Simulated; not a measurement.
**TiO: how the k-point mesh moves the results**

The calculation used an electronic-structure code, DFT PBEsol, scalar-relativistic, plane waves, PAW.

```cif
data_structure
_symmetry_space_group_name_H-M 'P 1'
_symmetry_Int_Tables_number 1
_cell_length_a 2.8516
_cell_length_b 2.8867
_cell_length_c 5.6369
_cell_angle_alpha 90.556
_cell_angle_beta 88.990
_cell_angle_gamma 120.344
_cell_volume 40.04
loop_
_atom_site_label
_atom_site_type_symbol
_atom_site_fract_x
_atom_site_fract_y
_atom_site_fract_z
_atom_site_occupancy
Ti1 Ti 0.36304 0.67074 0.25687 1
Ti2 Ti 0.68647 0.33455 0.72170 1
O1 O 0.01988 0.06817 0.99151 1
O2 O 0.05800 0.02437 0.49667 1
```

- plane-wave cutoff: 420 eV
- occupation rule: Gaussian smearing, 0.1 eV
- spin treatment: unpolarised

The atoms stay fixed while the k-point mesh is varied. ΔE is the energy extrapolated to zero smearing, less that of the reference run (12×12×6). The cell was strained and its atoms displaced at random, so that forces don't vanish. The meshes are Γ-centred. Pressure is positive in compression.

Times are rough; the reference took 41 s on 1 thread of Intel(R) Xeon(R) Platinum 8259CL CPU @ 2.50GHz (Skylake/Cascade Lake), with other jobs on the host, peak memory 0.68 GiB.

Problem. Tried: 1×1×1, 4×4×1, 4×4×2, 6×6×2, 6×6×4, 8×8×4, 12×12×6. From which k-point mesh on does the energy per atom stay within 100, 10 and 1 meV of the reference?

Solution. 4×4×1 for 100 meV, 6×6×2 for 10 meV, 6×6×4 for 1 meV. The reference itself isn't shown to be converged. At 6×6×2, where the energy is within 10 meV, force components still miss by up to 0.022 eV/Å, where the largest force is 2.730 eV/Å.

| mesh | ΔE (meV/atom) | P (GPa) | largest change of a force component (eV/Å) | irreducible points | wall time (s) |
| --- | --- | --- | --- | --- | --- |
| 1×1×1 | 2597 | 42.46 | 3.371 | 1 | 0.99 |
| 4×4×1 | 58.7 | -9.00 | 0.139 | 10 | 1.5 |
| 4×4×2 | 12.0 | -9.79 | 0.074 | 20 | 2.2 |
| 6×6×2 | -1.68 | -10.02 | 0.022 | 40 | 4.7 |
| 6×6×4 | -0.23 | -9.99 | 0.020 | 76 | 9.6 |
| 8×8×4 | 0.38 | -9.99 | 0.007 | 132 | 16 |
| 12×12×6 | 0.00 | -10.01 | 0.000 | 436 | 41 |

This form isn't the usual stable structure of the compound.

9 further runs of this set didn't finish or converge.